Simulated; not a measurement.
The calculation used an electronic-structure code, DFT PBE, scalar-relativistic, plane waves, PAW. All cells share a 420 eV cutoff and Γ-centred k meshes spaced at most about 0.3 Å⁻¹ (about 0.25 or finer for metals, 2π included). No spin polarisation.

Temperature and zero-point effects are left out.

Two relaxed structures of YbAg:

A.

Space group Fm-3m (No. 225). a = 6.115 Å, b = 6.115 Å, c = 6.115 Å, α = 90.00°, β = 90.00°, γ = 90.00°
```json
{"atom": "Yb", "site": "4b", "symmetry": "m-3m", "x": "0.5000", "y": "0.0000", "z": "0.0000"}
{"atom": "Ag", "site": "4a", "symmetry": "m-3m", "x": "0.0000", "y": "0.0000", "z": "0.0000"}
```

B.

Space group Pm-3m (No. 221). a = 3.665 Å, b = 3.665 Å, c = 3.665 Å, α = 90.00°, β = 90.00°, γ = 90.00°
```tsv
atom	site	symmetry	x	y	z
Yb	1b	m-3m	0.5000	0.5000	0.5000
Ag	1a	m-3m	0.0000	0.0000	0.0000
```

Problem. Which form is favoured at zero pressure, and by what margin per atom?

Solution. B is lower, by 198 meV/atom. A has the rock salt type, space group Fm-3m (No. 225), 28.6 Å³/atom and no gap on its mesh; B has the caesium chloride type, space group Pm-3m (No. 221), 24.6 Å³/atom and no gap. Counting all near atoms (those within 1.25 times the shortest distance at each site; a plus sign parts nearer from farther groups), A has Yb 6, Ag 6 and B has Yb 8+6, Ag 8+6. The denser one is the lower, and pressure would at first widen the difference. In A, around Yb lie 6 Ag at 3.06 Å; Ag has 6 Yb at 3.06 Å. In B, Yb has 8 Ag at 3.17 Å and 6 Yb at 3.66 Å; Ag has 8 Yb at 3.17 Å and 6 Ag at 3.66 Å. Origin: A, invented; B, reached from a cell as deposited in COD, among other starts. The lowest form computed isn't among them: it has the FeB type, space group Pnma (No. 62), 26.1 Å³/atom, is reached from a cell as deposited in COD and lies 4 meV/atom below the best shown. Checks on A: no imaginary mode at Γ (other wave vectors untested).

The 4f shell of Yb is treated without a Hubbard U.

Some types were kept out of the candidates beforehand, so the set may lack a known form.
